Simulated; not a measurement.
PbAu2:

```
Pb Au
1.0
     0.00000    3.96350    3.96350
     3.96350    0.00000    3.96350
     3.96350    3.96350    0.00000
Pb Au
2 4
Direct
  0.75000 0.75000 0.75000
  0.50000 0.50000 0.50000
  0.12500 0.62500 0.12500
  0.12500 0.12500 0.62500
  0.62500 0.12500 0.12500
  0.12500 0.12500 0.12500
```

Base run:

| Quantity | Value |
| --- | --- |
| Program | unnamed code |
| Functional | r2SCAN |
| Potentials or basis | built-in PAW |
| Cutoff | 500 eV (not typed: the program's choice for these potentials) |
| k mesh | 5 × 5 × 5 |
| Occupations | fermi-dirac, width 0.05 eV |
| Spin | spin-orbit coupling, no magnetisation |

Its results: pressure 3.8 GPa.

**Question.** The run is repeated on the same cell with these changes: spin from spin-orbit coupling, no magnetisation to no spin polarisation; potential files from those of the base run to others of the same set. What comes out?

**Answer.** Pressure 4.7 GPa.

Caveats: the PAW data sets come from PBE, with cores solved anew for the run's functional, which leaves a small shift of forces and pressure.

Wall times with 6 atoms in the input: r2SCAN band structure, 24 s; r2SCAN band structure with spin-orbit coupling, 3.9 min. They ran on 2 threads of Intel Xeon 6975P-C (Granite Rapids). This isn't a like-for-like benchmark. The hosts were shared, and the program was a development build.
